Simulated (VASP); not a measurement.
MgSi: single point with PBE

The system is MgSi.

```xyz
2
Lattice="2.9084 0.0000 0.0000 0.0000 2.9084 0.0000 0.0000 0.0000 4.1034" Properties=species:S:1:pos:R:3 pbc="T T T"
Mg    0.0000    0.0000    0.0000
Si    1.4542    1.4542    2.0517
```

The cell comes from a database or a generator and needn't be the stable form of this composition.

```json
{
 "Program": "VASP 6.6.1",
 "Task": "single point",
 "Functional": "PBE",
 "Potentials or basis": "VASP PAW PBE potentials, release 64 (Mg, Si)",
 "Cutoff": "520 eV",
 "k mesh": "8 × 8 × 6",
 "Occupations": "methfessel-paxton, width 0.05 eV",
 "Spin": "no spin polarisation"
}
```

```
Pressure               : -0.5 GPa
Band gap on the k mesh : none (metal or under the smearing width)
```

Stress tensor (GPa, compression positive):
```
 0.88  0.00  0.00
 0.00  0.88  0.00
 0.00  0.00 -3.16
```

Levels at points of the mesh, in eV from the Fermi level:
```
           k point  band 1  band 2  band 3  band 4  band 5  band 6  band 7  band 8
(0.00, 0.00, 0.00)  -11.17   -2.77   -0.92    4.45    4.45    5.51    8.43   12.54
(0.50, 0.00, 0.00)   -7.83   -5.78   -0.06    2.56    2.97    4.17    6.62   10.21
(0.50, 0.50, 0.00)   -4.33   -2.99   -2.99    0.51    2.79    5.62    5.62    6.33
(0.00, 0.00, 0.50)  -10.15   -7.06    4.94    4.94    6.87    7.65    8.53    8.77
(0.50, 0.00, 0.50)   -6.94   -4.80   -3.76   -1.52    7.21    9.91   10.48   11.17
(0.50, 0.50, 0.50)   -3.32   -2.21   -2.21   -0.58    1.26    1.26    1.44    5.24
```

It took 14 s on 1 thread of Intel(R) Xeon(R) Platinum 8488C (Sapphire Rapids), with other jobs on the host, peak memory 0.16 GiB.
